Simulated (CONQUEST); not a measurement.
# GaP (F-43m) in CONQUEST: a series of runs

The runs below take GaP through equation of state, with LDA.

All numbers are computed with CONQUEST 1.3; they aren't measurements. Logs are shortened: lines on timing, memory, paths and dates and some standing lists are left out, and cuts for length are marked.

**Measured values to compare with.**

From “Phosphorous dimerization in GaP at high pressure”, 2017, arxiv:1709.06667, for a bulk crystal of GaP: bulk modulus 87.5 ± 0.6 GPa.

How close the calculation comes is told below.

**1. The crystal as given**

The structure is cubic, space group F-43m (No. 216). Conventional cell: a = 5.451 Å, b = 5.451 Å, c = 5.451 Å, α = 90.00°, β = 90.00°, γ = 90.00°. Ga (site symmetry -43m) is surrounded by 4 P at 2.36 Å. Around P (site symmetry -43m) lie 4 Ga at 2.36 Å.

**2. Equation of state, LDA, 19.03 Å³/atom (volume scaled by 0.94)**

Input file Conquest_input:

```
IO.Title GaP
IO.Coordinates coords.dat
IO.FractionalAtomicCoords T
IO.Iprint 2
IO.Iprint_init 1
General.NumberOfSpecies 2
General.PseudopotentialType hamann
AtomMove.TypeOfRun static
AtomMove.FullStress T
Grid.PointsAlongX 36
Grid.PointsAlongY 36
Grid.PointsAlongZ 60
DM.SolutionMethod diagon
Diag.MPMesh T
Diag.GammaCentred T
Diag.MPMeshX 7
Diag.MPMeshY 7
Diag.MPMeshZ 5
Diag.kT 0.00183747
minE.SCTolerance 1e-6
SC.MaxIters 100
IO.AtomChargeOutput T
%block ChemicalSpeciesLabel
1 69.720 Ga
2 30.970 P
%endblock
```

Input file coords.dat:

```
    7.1344883162     0.0000000000     0.0000000000
    0.0000000000     7.1344883162     0.0000000000
    0.0000000000     0.0000000000    10.0896901371
4
  0.0000000000   0.0000000000   0.0000000000 1 T T T
  0.5000000000   0.5000000000   0.5000000000 1 T T T
  0.0000000000   0.5000000000   0.2500000000 2 T T T
  0.5000000000   0.0000000000   0.7500000000 2 T T T
```

Potentials or basis: PseudoDojo NC LDA, DZP, grid of 36 × 36 × 60 points.

Command:

```console
Conquest
```

What it wrote:

```text
Simulation cell dimensions:     7.1345 a0 x     7.1345 a0 x    10.0897 a0

      Atomic coordinates (a0)
         Atom         X         Y         Z  Species
            1    0.0000    0.0000    0.0000        1
            2    3.5672    3.5672    5.0448        1
            3    0.0000    3.5672    2.5224        2
            4    3.5672    0.0000    7.5673        2

         Monkhorst-Pack mesh:   7 x   7 x   5 gamma-centred
        This calculation includes non-local pseudopotentials,
         with a maximum core radius of      7.96143864

    Job title: GaP
    Job to be run: static calculation

    Ground state search:
      Support functions represented with PAO basis
      1:1 PAO to SF mapping
      Non-spin-polarised electrons
      Solving for the K matrix using diagonalisation
      Using Fermi-Dirac smearing

    Integration grid size:     36 x   36 x   60

    Integration grid spacing:  0.198 a0 x 0.198 a0 x 0.168 a0

    Number of species:  2
    --------------------------------------------------------
    |   #  mass (au)  Charge (e)  SF Rad (a0)  NSF  Label  |
    --------------------------------------------------------
    |   1     69.720      13.000        8.324   18  Ga     |
    |   2     30.970       5.000        6.936   13  P      |
    --------------------------------------------------------
          SCF tolerance:                 0.00000100
          SCF iterations:               100

    LibXC version:  6. 2. 2
    Using the LDA functional Slater exchange
    Using the LDA functional Perdew & Wang

           radial cut-off to be used is taken to be max PAO cut-off radius for this species:    7.961439

           greatest ang. mom. for making density from PAOs:  2

           radial cut-off to be used is taken to be max PAO cut-off radius for this species:    6.725484

           greatest ang. mom. for making density from PAOs:  2
    Minimum blocs/proc is     1215. Maximum blocs/proc is     1215
    set_atom_dens: In set_atomic_density, electrons :      36.000000000000
 matrix_size & matrix_size_padH =           62          62

    Screened ion int: energy:    -132.253404895623 Ha

    new_SC_potl: Starting.  Tolerance:  0.10000E-05

    PulayMixSC: Starting Pulay mixing, A_up =  0.500 A_dn =  0.500
    PulayMixSC: Spin non-polarised calculation.
          Harris-Foulkes Energy            :      -166.691061176447818 Ha
          (TS=0 as O(N) or entropic contribution is negligible)
          DFT Total Energy                 :      -166.639862352990690 Ha
          Total number of electrons        :        35.999999999998622
    PulayMixSC: Pulay iteration     1 residual:              0.31601E-02
          Harris-Foulkes Energy            :      -166.665348181510524 Ha
          (TS=0 as O(N) or entropic contribution is negligible)
          DFT Total Energy                 :      -166.663619762657675 Ha
          Total number of electrons        :        36.000023835075098
    PulayMixSC: Pulay iteration     2 residual:              0.11085E-02
          Harris-Foulkes Energy            :      -166.664104790449699 Ha
          (TS=0 as O(N) or entropic contribution is negligible)
          DFT Total Energy                 :      -166.663907169601828 Ha
          Total number of electrons        :        36.000035217448641
    PulayMixSC: Pulay iteration     3 residual:              0.41763E-03
          Harris-Foulkes Energy            :      -166.663934495813379 Ha
          (TS=0 as O(N) or entropic contribution is negligible)
          DFT Total Energy                 :      -166.663932374288606 Ha
          Total number of electrons        :        36.000042526253594
    PulayMixSC: Pulay iteration     4 residual:              0.53090E-04
          Harris-Foulkes Energy            :      -166.663932719023933 Ha
          (TS=0 as O(N) or entropic contribution is negligible)
          DFT Total Energy                 :      -166.663932667169803 Ha
          Total number of electrons        :        36.000043145268158
    PulayMixSC: Pulay iteration     5 residual:              0.45179E-05
          Harris-Foulkes Energy            :      -166.663932678481956 Ha
          (TS=0 as O(N) or entropic contribution is negligible)
          DFT Total Energy                 :      -166.663932677943365 Ha
          Total number of electrons        :        36.000043196128473
    PulayMixSC: Pulay iteration     6 residual:              0.54749E-06
    PulayMixSC: Reached SCF tolerance of  0.54749E-06 after      6 iterations
      | Number of electrons      =        36.000043
      |* band energy as 2Tr[K.H] =       -21.348158885938595 Ha
      |  screened ion-ion energy =      -132.253404895622651 Ha
      |  Ha correction           =         0.859125634352755 Ha
      |  XC correction           =       -13.921497285230721 Ha
      |* Harris-Foulkes energy   =      -166.663932678481956 Ha
      |* DFT total energy        =      -166.663932677943365 Ha
      |  estimated accuracy      =        -0.000000000538591 Ha

    force: Forces on atoms (Ha/a0)
    force:  Atom   X              Y              Z
    force:     1   0.0000000000   0.0000000000   0.0000000000
    force:     2   0.0000000000   0.0000000000   0.0000000000
    force:     3  -0.0000000000  -0.0000000000   0.0000000000
    force:     4  -0.0000000000  -0.0000000000  -0.0000000000

    force: Maximum force :        0.00000000(Ha/a0) on atom         2 in z direction
    force: Force Residual:        0.00000000 Ha/a0
    force: Total stress:         -3.74889698     0.00000000     0.00000000 GPa
                             0.00000000    -3.74889698     0.00000000
                             0.00000000     0.00000000    -3.69157158
    force: Average pressure:      3.72978851 GPa

    force: Finished force
    get_E_and_F: Change in energy during last step of electronic optimisation:  0.40542E-07

    BIBLIOGRAPHY: Please consider citing the following references in the conquest.bib file

    CONQUEST:         Bowler2002pt, Miyazaki2004, Nakata2020
    Basis:            Bowler2019
    DM:               Bowler:2006xr
    Pseudopotentials: Hamann2013, Bowler2019
    XC references from LibXC:
      P. A. M. Dirac.,  Math. Proc. Cambridge Philos. Soc. 26, 376 (1930)
```

It took 40 s on 1 thread of AMD EPYC 9R45 (Zen 5), shared host; peak memory 0.75 GiB.

What came out:

| Quantity | Value |
| --- | --- |
| Free energy | -4535.1566 eV |
| Pressure | 3.7 GPa |
| Band gap on the k mesh | 1.29 eV |
| Mulliken charges | Ga +0.59; P -0.59 e |

Caveat: Mulliken charges move with the basis; an odd mesh through Γ misses points on the zone boundary, where band edges often lie; the basis of atomic orbitals isn't converged, which shifts pressures, moduli and gaps.

**3. Equation of state, LDA, 19.43 Å³/atom (volume scaled by 0.96)**

Conquest_input is that of step 2.

Input file coords.dat:

```
    7.1847328471     0.0000000000     0.0000000000
    0.0000000000     7.1847328471     0.0000000000
    0.0000000000     0.0000000000    10.1607466341
4
  0.0000000000   0.0000000000   0.0000000000 1 T T T
  0.5000000000   0.5000000000   0.5000000000 1 T T T
  0.0000000000   0.5000000000   0.2500000000 2 T T T
  0.5000000000   0.0000000000   0.7500000000 2 T T T
```

Potentials or basis: PseudoDojo NC LDA, DZP, grid of 36 × 36 × 60 points.

Command:

```console
Conquest
```

Wall time 37 s (1 thread of AMD EPYC 9R45 (Zen 5), shared host); peak memory 0.72 GiB.

The run converged. Its results:

```
Free energy            : -4535.1830 eV
Pressure               : 1.6 GPa
Band gap on the k mesh : 1.33 eV
Mulliken charges       : Ga +0.60; P -0.60 e
```

Caveat: Mulliken charges move with the basis; an odd mesh through Γ misses points on the zone boundary, where band edges often lie; the basis of atomic orbitals isn't converged, which shifts pressures, moduli and gaps.

**4. Equation of state, LDA, 19.84 Å³/atom (volume scaled by 0.98)**

Conquest_input is that of step 3.

Input file coords.dat:

```
    7.2342842946     0.0000000000     0.0000000000
    0.0000000000     7.2342842946     0.0000000000
    0.0000000000     0.0000000000    10.2308229632
4
  0.0000000000   0.0000000000   0.0000000000 1 T T T
  0.5000000000   0.5000000000   0.5000000000 1 T T T
  0.0000000000   0.5000000000   0.2500000000 2 T T T
  0.5000000000   0.0000000000   0.7500000000 2 T T T
```

Command:

```console
Conquest
```

Wall time 37 s (1 thread of AMD EPYC 9R45 (Zen 5), shared host); peak memory 0.72 GiB.

Results (log left out):

```yaml
Free_energy: -4535.1896 eV
Pressure: -0.3 GPa
Band_gap_on_the_k_mesh: 1.37 eV
Mulliken_charges: Ga +0.61; P -0.61 e
```

Caveat: Mulliken charges move with the basis; an odd mesh through Γ misses points on the zone boundary, where band edges often lie; the basis of atomic orbitals isn't converged, which shifts pressures, moduli and gaps; the run breaks the cell's symmetry a little.

**5. Equation of state, LDA, 20.24 Å³/atom**

Conquest_input is that of step 4.

Input file coords.dat:

```
    7.2831660767     0.0000000000     0.0000000000
    0.0000000000     7.2831660767     0.0000000000
    0.0000000000     0.0000000000    10.2999522423
4
  0.0000000000   0.0000000000   0.0000000000 1 T T T
  0.5000000000   0.5000000000   0.5000000000 1 T T T
  0.0000000000   0.5000000000   0.2500000000 2 T T T
  0.5000000000   0.0000000000   0.7500000000 2 T T T
```

Command:

```console
Conquest
```

Run time: 38 s. Hardware: 1 thread of AMD EPYC 9R45 (Zen 5), shared host; peak memory 0.72 GiB.

It converged, with:

```yaml
Free_energy: -4535.1789 eV
Pressure: -1.9 GPa
Band_gap_on_the_k_mesh: 1.40 eV
Mulliken_charges: Ga +0.60; P -0.60 e
```

Caveat: Mulliken charges move with the basis; an odd mesh through Γ misses points on the zone boundary, where band edges often lie; the basis of atomic orbitals isn't converged, which shifts pressures, moduli and gaps; the run breaks the cell's symmetry a little.

**6. Equation of state, LDA, 20.65 Å³/atom (volume scaled by 1.02)**

Conquest_input is that of step 5.

Input file coords.dat:

```
    7.3314003704     0.0000000000     0.0000000000
    0.0000000000     7.3314003704     0.0000000000
    0.0000000000     0.0000000000    10.3681658345
4
  0.0000000000   0.0000000000   0.0000000000 1 T T T
  0.5000000000   0.5000000000   0.5000000000 1 T T T
  0.0000000000   0.5000000000   0.2500000000 2 T T T
  0.5000000000   0.0000000000   0.7500000000 2 T T T
```

Potentials or basis: PseudoDojo NC LDA, DZP, grid of 36 × 36 × 60 points.

Command:

```console
Conquest
```

It took 38 s on 1 thread of AMD EPYC 9R45 (Zen 5), shared host; peak memory 0.72 GiB.

The run converged. Its results:

```yaml
Free_energy: -4535.1508 eV
Pressure: -3.6 GPa
Band_gap_on_the_k_mesh: 1.43 eV
Mulliken_charges: Ga +0.60; P -0.60 e
```

Caveat: Mulliken charges move with the basis; an odd mesh through Γ misses points on the zone boundary, where band edges often lie; the basis of atomic orbitals isn't converged, which shifts pressures, moduli and gaps.

**7. Equation of state, LDA, 21.05 Å³/atom (volume scaled by 1.04)**

Conquest_input is that of step 6.

Input file coords.dat:

```
    7.3790082002     0.0000000000     0.0000000000
    0.0000000000     7.3790082002     0.0000000000
    0.0000000000     0.0000000000    10.4354934731
4
  0.0000000000   0.0000000000   0.0000000000 1 T T T
  0.5000000000   0.5000000000   0.5000000000 1 T T T
  0.0000000000   0.5000000000   0.2500000000 2 T T T
  0.5000000000   0.0000000000   0.7500000000 2 T T T
```

Command:

```console
Conquest
```

Run time: 33 s. Hardware: 1 thread of AMD EPYC 9R45 (Zen 5), shared host; peak memory 0.67 GiB.

Results (log left out):

| Quantity | Value |
| --- | --- |
| Free energy | -4535.1069 eV |
| Pressure | -4.9 GPa |
| Band gap on the k mesh | 1.35 eV |
| Mulliken charges | Ga +0.60; P -0.60 e |

Caveat: Mulliken charges move with the basis; an odd mesh through Γ misses points on the zone boundary, where band edges often lie; the basis of atomic orbitals isn't converged, which shifts pressures, moduli and gaps.

**8. Equation of state, LDA, 21.45 Å³/atom (volume scaled by 1.06)**

Conquest_input is that of step 7.

Input file coords.dat:

```
    7.4260095196     0.0000000000     0.0000000000
    0.0000000000     7.4260095196     0.0000000000
    0.0000000000     0.0000000000    10.5019633765
4
  0.0000000000   0.0000000000   0.0000000000 1 T T T
  0.5000000000   0.5000000000   0.5000000000 1 T T T
  0.0000000000   0.5000000000   0.2500000000 2 T T T
  0.5000000000   0.0000000000   0.7500000000 2 T T T
```

Command:

```console
Conquest
```

Run time: 33 s. Hardware: 1 thread of AMD EPYC 9R45 (Zen 5), shared host; peak memory 0.67 GiB.

The run converged. Its results:

- Free energy: -4535.0509 eV
- Pressure: -6.1 GPa
- Band gap on the k mesh: 1.18 eV
- Mulliken charges: Ga +0.59; P -0.59 e

Caveat: Mulliken charges move with the basis; an odd mesh through Γ misses points on the zone boundary, where band edges often lie; the basis of atomic orbitals isn't converged, which shifts pressures, moduli and gaps; the run breaks the cell's symmetry a little.

**9. Equation of state, LDA**

Potentials or basis: PseudoDojo NC LDA, DZP, grid of 36 × 36 × 60 points.

No new run: the results of the series are fitted here.

Results:

- Equilibrium volume: 19.78 Å³/atom
- Bulk modulus: 89 GPa
- Pressure derivative of the bulk modulus: 3.5 (rough: it moves with the points fitted)

Energy against volume, from the lowest point:
| volume (Å³/atom) | energy (meV/atom) |
| --- | --- |
| 19.026 | 8.24 |
| 19.431 | 1.65 |
| 19.836 | 0.00 |
| 20.240 | 2.68 |
| 20.645 | 9.70 |
| 21.050 | 20.68 |
| 21.455 | 34.67 |

Caveat: the DZP basis gives volumes some 2 % larger than converged bases do, and moduli off by several per cent; the basis of atomic orbitals isn't converged, which shifts pressures, moduli and gaps. LDA usually gives volumes a few per cent too small.

**10. Comparison with measurements**

Step 9. A measured bulk modulus of GaP is 87.5 GPa (“Phosphorous dimerization in GaP at high pressure”, 2017, arxiv:1709.06667); the calculated 89 GPa misses it by +1.4 %. The fit is for a static lattice scaled at fixed shape and fixed fractional positions.
